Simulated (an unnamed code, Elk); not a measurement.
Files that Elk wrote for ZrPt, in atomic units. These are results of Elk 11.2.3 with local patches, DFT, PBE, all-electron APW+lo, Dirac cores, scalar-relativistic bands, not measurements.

```
CELL_PARAMETERS angstrom
3.36011 0.00000 0.00000
0.00000 3.36011 0.00000
0.00000 0.00000 3.36011
ATOMIC_POSITIONS crystal
Zr 0.50000 0.50000 0.50000
Pt 0.00000 0.00000 0.00000
```

Structure from Materials Project entry mp-11554 (possibly hypothetical), not relaxed further.

The runs use a Γ-centred 10×10×10 k mesh, Fermi–Dirac smearing of 0.0544 eV, R·Kmax = 8 on the mean sphere radius, lmax = 10, no spin polarisation; the unnamed code's LAPW agrees with Elk's plain run of this crystal in finding no gap (where the two part, Elk's levels and gaps are left out).

EVALCORE.OUT

```
Species :    1 (Zr), atom :    1
 n =  1, l =  0, k =  1 :   -654.1946718    
 n =  2, l =  0, k =  1 :   -90.12904769    
 n =  2, l =  1, k =  1 :   -82.45283383    
 n =  2, l =  1, k =  2 :   -79.29757156    
 n =  3, l =  0, k =  1 :   -14.28453968    
 n =  3, l =  1, k =  1 :   -11.42725676    
 n =  3, l =  1, k =  2 :   -10.92491018    
 n =  3, l =  2, k =  2 :   -5.889181698    
 n =  3, l =  2, k =  3 :   -5.797409053    
Species :    2 (Pt), atom :    1
 n =  1, l =  0, k =  1 :   -2877.560876    
 n =  2, l =  0, k =  1 :   -504.7202115    
 n =  2, l =  1, k =  1 :   -483.6516022    
 n =  2, l =  1, k =  2 :   -420.1016372    
 n =  3, l =  0, k =  1 :   -118.1721179    
 n =  3, l =  1, k =  1 :   -108.7323806    
 n =  3, l =  1, k =  2 :   -94.76110002    
 n =  3, l =  2, k =  2 :   -79.07651252    
 n =  3, l =  2, k =  3 :   -76.06568556    
 n =  4, l =  0, k =  1 :   -25.00456707    
 n =  4, l =  1, k =  1 :   -21.00161894    
 n =  4, l =  1, k =  2 :   -17.67414704    
 n =  4, l =  2, k =  2 :   -11.12689124    
 n =  4, l =  2, k =  3 :   -10.50812403    
 n =  5, l =  0, k =  1 :   -3.228841190
```

LINENGY.OUT

```
Species : 1 (Zr), atom : 1
 APW functions :
  l = 0, energy derivative = 0 :   0.1500000000    
  l = 1, energy derivative = 0 :   0.1500000000    
  l = 2, energy derivative = 0 :   0.1500000000    
  l = 3, energy derivative = 0 :   0.1500000000    
  l = 4, energy derivative = 0 :   0.1500000000    
  l = 5, energy derivative = 0 :   0.1500000000    
  l = 6, energy derivative = 0 :   0.1500000000    
  l = 7, energy derivative = 0 :   0.1500000000    
  l = 8, energy derivative = 0 :   0.1500000000    
  l = 9, energy derivative = 0 :   0.1500000000    
  l = 10, energy derivative = 0 :   0.1500000000    
 local-orbital functions :
  l.o. = 1, l = 0, energy derivative = 0 :   0.1500000000    
  l.o. = 1, l = 0, energy derivative = 1 :   0.1500000000    
  l.o. = 2, l = 1, energy derivative = 0 :   0.1500000000    
  l.o. = 2, l = 1, energy derivative = 1 :   0.1500000000    
  l.o. = 3, l = 2, energy derivative = 0 :   0.1500000000    
  l.o. = 3, l = 2, energy derivative = 1 :   0.1500000000    
  l.o. = 4, l = 0, energy derivative = 0 :   0.1500000000    
  l.o. = 4, l = 0, energy derivative = 0 :   -1.416900672    
  l.o. = 5, l = 1, energy derivative = 0 :   0.1500000000    
  l.o. = 5, l = 1, energy derivative = 0 :  -0.5936720346    
Species : 2 (Pt), atom : 1
 APW functions :
  l = 0, energy derivative = 0 :   0.1500000000    
  l = 1, energy derivative = 0 :   0.1500000000    
  l = 2, energy derivative = 0 :   0.1500000000    
  l = 3, energy derivative = 0 :   0.1500000000    
  l = 4, energy derivative = 0 :   0.1500000000    
  l = 5, energy derivative = 0 :   0.1500000000    
  l = 6, energy derivative = 0 :   0.1500000000    
  l = 7, energy derivative = 0 :   0.1500000000    
  l = 8, energy derivative = 0 :   0.1500000000    
  l = 9, energy derivative = 0 :   0.1500000000    
  l = 10, energy derivative = 0 :   0.1500000000    
 local-orbital functions :
  l.o. = 1, l = 0, energy derivative = 0 :   0.1500000000    
  l.o. = 1, l = 0, energy derivative = 1 :   0.1500000000    
  l.o. = 2, l = 1, energy derivative = 0 :   0.1500000000    
  l.o. = 2, l = 1, energy derivative = 1 :   0.1500000000    
  l.o. = 3, l = 2, energy derivative = 0 :   0.1500000000    
  l.o. = 3, l = 2, energy derivative = 1 :   0.1500000000    
  l.o. = 4, l = 3, energy derivative = 0 :   0.1500000000    
  l.o. = 4, l = 3, energy derivative = 1 :   0.1500000000    
  l.o. = 5, l = 3, energy derivative = 0 :   0.1500000000    
  l.o. = 5, l = 3, energy derivative = 0 :   -2.071843317    
  l.o. = 6, l = 1, energy derivative = 0 :   0.1500000000    
  l.o. = 6, l = 1, energy derivative = 0 :   -1.543505047    
  l.o. = 7, l = 2, energy derivative = 0 :   0.1500000000    
  l.o. = 7, l = 2, energy derivative = 0 :   0.3344069173    
  l.o. = 8, l = 3, energy derivative = 0 :   0.1500000000    
  l.o. = 8, l = 3, energy derivative = 1 :   0.1500000000    
  l.o. = 8, l = 3, energy derivative = 2 :   0.1500000000
```

Task: The reference level, the Fermi level, lies at 0.39891 Ha. How far below it, in eV, is the 3d3/2 level of the first atom?

Result: 171.11 eV.

Wall times with 2 atoms in the input: unnamed code, 38 s on one thread of Arm Neoverse V2. The hosts were shared, and the unnamed code was a development build.
